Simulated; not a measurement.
# ScCd under strain

Theory: DFT PBE, scalar-relativistic, plane waves, PAW. Run with 420 eV cutoff, 12×12×12 k-mesh, Gaussian smearing of 0.10 eV, no spin polarisation.

The relaxed crystal:

```yaml
crystal:
  lattice:
    - [3.54295, 0.00000, 0.00000]
    - [0.00000, 3.54295, 0.00000]
    - [0.00000, 0.00000, 3.54295]
  atoms:
    - { symbol: Sc, position: [0.50000, 0.50000, 0.50000] }
    - { symbol: Cd, position: [0.00000, 0.00000, 0.00000] }
```

Deformation: biaxial strain in the a-b plane, with the length and tilt of c and the atoms relaxed, all within the symmetry that the strain leaves. Energies are extrapolated to zero smearing.

```
strain (%)  ΔE (meV/atom) a (Å) b (Å) c (Å)
      -3.0            7.6  3.437  3.437  3.709
      -2.0            3.5  3.472  3.472  3.647
      -1.0            0.9  3.508  3.508  3.592
      +0.0            0.0  3.543  3.543  3.543
      +1.0            0.9  3.578  3.578  3.496
      +2.0            3.7  3.614  3.614  3.454
      +3.0            8.6  3.649  3.649  3.414
```

Question: What stiffness (1/V) d²E/dε² at zero strain does a cubic fit over all points give?

Answer: A cubic fit gives (1/V) d²E/dε² = 129 GPa at zero strain (twice the biaxial modulus).

Question: How does the free axis c answer a small strain?

Answer: Between the innermost points its strain is -1.34 times the applied one.

Wall times with 2 atoms in the input, where recorded: PBE single point, 3.1 s; PBE cell relaxation (6 runs), 12 to 15 s each. They ran on one thread (processor not recorded). This isn't a like-for-like benchmark. The program was a development build.
